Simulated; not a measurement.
BePd: Boltzmann equation against the high-temperature formula (computed with an electronic-structure code)

Space group Pm-3m (No. 221), 2 atoms in the cell of the first input below: a = 2.830 Å, b = 2.830 Å, c = 2.830 Å, α = 90.00°, β = 90.00°, γ = 90.00°.

The structure is a measured one, not always of the ambient phase, relaxed without spin–orbit coupling to zero pressure (pressure 0.0 GPa with this functional, without spin–orbit coupling). Functional: PBE.

Input:

```yaml
crystal:
  lattice:
    - [2.8299465276, 0.0, 0.0]
    - [0.0, 2.8299465276, 0.0]
    - [0.0, 0.0, 2.8299465276]
  atoms:
    - { symbol: Be, position: [0.0, 0.0, 0.0] }
    - { symbol: Pd, position: [0.5, 0.5, 0.5] }
basis:
  ecutwfc: 420
  ecutrho_ratio: 4
kpoints:
  mp_grid: { grid: [12, 12, 12] }
hamiltonian:
  xc: pbe
scf:
  occupations: { method: methfessel_paxton, width: 0.2 }
output: {}
phonons:
  supercell: [2, 2, 2]
  qpath:
    path:
      - [[0.0, 0.0, 0.0], [0.0, 0.5, 0.0], [0.5, 0.5, 0.0], [0.0, 0.0, 0.0], [0.5, 0.5, 0.5], [0.0, 0.5, 0.0]]
      - [[0.5, 0.5, 0.5], [0.5, 0.5, 0.0]]
    npoints: 6
  electrical_resistivity: { mesh: [24, 24, 24], temperatures: [50, 100, 200, 300, 500] }
  superconductivity: { mesh: [24, 24, 24], eliashberg_equations: false }
```

```bash
dft run input.yaml --threads 8 --pin off --max-ram 15360MiB --backend cpu --events-out ev --progress --plain --runs-dir out
```

Time: 37 s on 8 threads of AMD EPYC 7R43 64-Core Processor (Zen 3), with other jobs on the host, peak memory 1.4 GiB.

λ_tr,xx from the finest mesh down: 0.520, 0.542, 0.602. The next coarser mesh moves the resistivity at 300 K by 14 % along the axis that moves most.

The run gives λ_tr,xx = 0.520 and a Drude plasma energy ħω_p,xx = 7.06 eV.

**Question.** Estimate the resistivity along x at 300 K from the high-temperature formula.

**Answer.** ħ/τ = 2π λ_tr k_B T = 0.0845 eV and ρ = 1/(ε0 ω_p² τ) = 12.60 μΩ cm. The Boltzmann solution gives 10.66 μΩ cm, so the estimate is 18 % high.

| T (K) | ρ_xx (μΩ cm) | ρ_zz (μΩ cm) | formula, xx | R_H, field along x, y or z (10⁻¹¹ m³/C) |
| --- | --- | --- | --- | --- |
| 50 | 0.33 | 0.33 | 2.10 | 9.17 |
| 100 | 1.80 | 1.80 | 4.20 | 12.7 |
| 200 | 6.21 | 6.21 | 8.40 | 12 |
| 300 | 10.66 | 10.66 | 12.60 | 10.9 |
| 500 | 18.27 | 18.27 | 21.01 | 10.2 |

At 300 K the next coarser mesh moves R_H by up to 15 %.

At 50 K the solution is 0.16 times the linear formula, and at 500 K 0.87 times. The formula is meant for temperatures above the phonon energies and for bands that vary little within k_B T.

Caveats: not converged in the fine mesh; small supercell, couplings not converged in it.

The linear formula overestimates the resistivity at every temperature listed, most severely in the cold. It gives each phonon its classical population, whereas modes with energies well above the thermal energy are frozen out and scatter few electrons. The light Be atoms probably push part of the spectrum high enough for this to matter even near room temperature.

Freezing-out alone, however, doesn't explain the gap left at 500 K: it should close quickly on heating, yet the ratio only reaches 0.87, and between the last two temperatures the Boltzmann resistivity rises more slowly than the formula. This suggests a further contribution, either from band velocities that vary within the thermal window or from a carrier distribution that adjusts to uneven scattering over the Fermi surface.

The positive Hall coefficient indicates predominantly hole-like transport, but in a multiband metal it is not a direct carrier count, and its modest temperature dependence supports no firm trend. Defect and site-disorder scattering would add a residual resistivity, which matters most at 50 K.
